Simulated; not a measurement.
# SnS: single point with PBE

Crystal: SnS.

```
Sn S
1.0
     0.00000    2.90000    2.90000
     2.90000    0.00000    2.90000
     2.90000    2.90000    0.00000
Sn S
1 1
Direct
  0.50000 0.50000 0.50000
  0.00000 0.00000 0.00000
```

Measurements of this composition are mostly on another form, of space group No. 62.

- Program: an electronic-structure code
- Task: single point
- Functional: PBE
- Potentials or basis: built-in PAW
- Cutoff: 420 eV (not typed: the program's choice for these potentials)
- k mesh: 8 × 8 × 8
- Occupations: gaussian, width 0.026 eV
- Spin: no spin polarisation

```yaml
Pressure: 1.3 GPa
Band_gap_on_the_k_mesh: 0.63 eV, direct
```

Levels at points of the mesh, in eV from the valence-band top:
| k point | band 6 | band 7 | band 8 | band 9 | band 10 | band 11 | band 12 | band 13 | band 14 |
| --- | --- | --- | --- | --- | --- | --- | --- | --- | --- |
| (0.00, 0.00, 0.00) | -14.03 | -4.83 | -2.61 | -2.61 | -2.61 | 4.81 | 4.81 | 4.81 | 5.92 |
| (0.00, 0.00, -0.50) | -12.92 | -8.28 | -2.40 | -2.40 | 0.00 | 0.63 | 1.43 | 1.43 | 8.31 |
| (0.00, -0.50, -0.50) | -12.58 | -5.87 | -5.86 | -4.00 | -4.00 | 3.01 | 5.45 | 5.45 | 5.52 |

It took 0.57 s on 2 threads of Intel(R) Xeon(R) 6975P-C (Granite Rapids), with other jobs on the host, peak memory 0.34 GiB.

Caveat: spin-orbit coupling is left out, which moves the levels of the heavy elements. A k mesh can miss the band edges.
